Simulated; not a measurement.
The cell below derives from a database structure.

Input and command of a plane-wave DFT calculation:

```yaml
crystal:
  lattice:
    - [4.32051897, 0.0, 0.0]
    - [-2.16025949, 3.74167919, 0.0]
    - [0.0, 0.0, 7.13296556]
  atoms:
    - { symbol: Ga, position: [0.66666667, 0.33333333, 0.50068307] }
    - { symbol: Ga, position: [0.33333333, 0.66666667, 0.00068307] }
    - { symbol: Sb, position: [0.66666667, 0.33333333, 0.87421691] }
    - { symbol: Sb, position: [0.33333333, 0.66666667, 0.37421691] }
basis:
  ecutwfc: 420
kpoints:
  mp_grid: { grid: [12, 12, 8] }
hamiltonian:
  xc: pbe
scf:
  occupations: { method: gaussian, width: 0.1 }
output:
  forces: true
  stress: true
  eigenvalues: true
relax:
  adjacent_minimum: "off"
  f_tol: 0.01
  max_steps: 80
  cell: { stress_tol: 0.05 }
```

```bash
dft run input.yaml --threads 1 --pin off --max-ram 2560MiB --backend cpu --events-out ev --progress --plain --runs-dir out
```

Processor: Intel(R) Xeon(R) Processor @ 2.70GHz, 1 thread, on a host shared with other jobs.

Question: Estimate time, memory and problem size.

Answer: About 4.4 min, peak memory 0.6 GiB. It solves 34 bands at 95 k points (after reduction by symmetry) with about 2335 plane waves (on the last cell), in 35 SCF iterations over 5 ionic steps.
